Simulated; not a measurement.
Runs of the program on YbO. Symmetry: Fm-3m, No. 225, cubic system. The conventional cell has a = 4.860 Å, b = 4.860 Å, c = 4.860 Å, α = 90.00°, β = 90.00°, γ = 90.00°. Yb (site symmetry m-3m) has 6 O at 2.43 Å as nearest neighbours. Around O (site symmetry m-3m) lie 6 Yb at 2.43 Å.

| level | spin | k mesh | cutoff (eV) | share of exact exchange | mesh quality | gap on the mesh (eV) | pressure (GPa) | moment (μB) |
| --- | --- | --- | --- | --- | --- | --- | --- | --- |
| PBE | off | 9 × 9 × 9 | 420 | - | not flagged | none | -2.8 | - |
| r2SCAN0 form with a typed share of exact exchange | collinear, ferromagnetic start | 5 × 5 × 5 | 500 | 0.15 | coarse | (b) | -2.4 | 0.00 |
| r2SCAN0 form with a typed share of exact exchange | collinear, ferromagnetic start | 5 × 5 × 5 | 500 | 0 | coarse | none | -6.2 | 0.09 |
| r2SCAN0 | collinear, ferromagnetic start | 5 × 5 × 5 | 500 | 0.25 | coarse | 2.02 | (a) | 0.00 |
| r2SCAN0 form with a typed share of exact exchange | collinear, ferromagnetic start | 5 × 5 × 5 | 500 | 0.5 | coarse | 5.26 | 1.3 | 0.00 |
| PBE | collinear, ferromagnetic start | 9 × 9 × 9 | 420 | - | not flagged | none | -2.8 | 0.00 |
| PBE | collinear, random start | 9 × 9 × 9 | 420 | - | not flagged | none | -2.8 | 0.00 |
| r2SCAN0 form with a typed share of exact exchange | collinear, ferromagnetic start | 5 × 5 × 5 | 500 | 0.1 | coarse | 0.47 | -3.6 | 0.00 |

Alike in all rows: task single point; potentials or basis built-in PAW; cell as given; smearing fermi-dirac 0.05 eV.

**Question.** Estimate the missing entries.

**Answer.** (a) -0.8; (b) 0.92.

Caveats: some runs use coarse meshes; spin-orbit coupling is left out, which moves the levels of the heavy elements (some runs); the starting moments weren't kept (some runs); the magnetic or orbital state may not be the lowest (some runs); the PAW data sets come from PBE, with cores solved anew for the run's functional, which leaves a small shift of forces and pressure (some runs); odd divisions of the mesh miss points on the zone boundary, where band edges often lie, so the gap on the mesh can be too wide (some runs); the thresholds are loose for stress (some runs); without U or exact exchange the f levels are misplaced, which can shift volumes (some runs).

A k mesh can miss the band edges, and the runs leave out spin-orbit coupling on Yb.

A gap of «none» marks a metal or a gap under the smearing width.

Run times: 8 timed runs behind this (inputs of 2 atoms) needed 0.6 to 34 s of wall time each (median 16 s), on 2 threads of Arm Neoverse V2. Of these: PBE single point (3 runs), 0.6 to 1.9 s each; r2SCAN0 single point, 33 s. Launch command: `dft run input.yaml --threads 2 --pin off --max-ram 5632MiB --backend cpu --events-out ev --progress --plain --runs-dir out`. This isn't a like-for-like benchmark. The hosts were shared, and the program was a development build.
